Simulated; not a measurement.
All cells below were computed with PBE (plane-wave PAW, no spin polarisation, atoms fixed as given).

Problem. Rank them by formation energy per atom at these unrelaxed geometries, against the elements' usual phases, most negative first.
A.
CuAgO2 (420 eV, 9×9×4 mesh on the cell that ran, as a rule the primitive one, gaussian 0.0109 eV)
```
O Ag Cu
1.0
     3.07156    1.42001    0.00000
     3.07156   -1.42001    0.00000
     1.83369    0.00000   -5.64786
O Ag Cu
2 1 1
Direct
  0.14570 0.14570 0.30100
  0.85430 0.85430 0.69900
  0.00000 0.00000 0.00000
  0.50000 0.50000 0.50000
```
B.
KGaGeH (420 eV, 9×9×7 mesh on the cell that ran, as a rule the primitive one, fermi-dirac 0.1 eV)
Space group P3m1 (No. 156). a = 4.290 Å, b = 4.290 Å, c = 5.136 Å, α = 90.00°, β = 90.00°, γ = 120.00°
```json
{"atom": "Ge", "site": "1c", "symmetry": "3m.", "x": "0.6667", "y": "0.3333", "z": "0.4437"}
{"atom": "K", "site": "1a", "symmetry": "3m.", "x": "0.0000", "y": "0.0000", "z": "0.0000"}
{"atom": "Ga", "site": "1b", "symmetry": "3m.", "x": "0.3333", "y": "0.6667", "z": "0.5432"}
{"atom": "H", "site": "1b", "symmetry": "3m.", "x": "0.3333", "y": "0.6667", "z": "0.8730"}
```
C.
NbCd3 (420 eV, 8×8×8 mesh on the cell that ran, as a rule the primitive one, fermi-dirac 0.1 eV)
```
Cd Nb
1.0
     4.56482    0.00000    0.00000
     0.00000    4.56482    0.00000
     0.00000    0.00000    4.56482
Cd Nb
3 1
Cartesian
  0.0000 2.2824 2.2824
  2.2824 0.0000 2.2824
  2.2824 2.2824 0.0000
  0.0000 0.0000 0.0000
```

Solution. A (-0.33 eV), B (-0.01 eV), C (0.28 eV).

Origins: NbCd3, a known structure type with other elements, at an estimated volume; CuAgO2, a database entry at a rescaled volume; KGaGeH, a known structure type with other elements, at an estimated volume.

Time and hardware: 3 timed runs behind this (inputs of 4 atoms) needed 14 to 46 s of wall time each, on one thread (processor not recorded). The program was a development build.
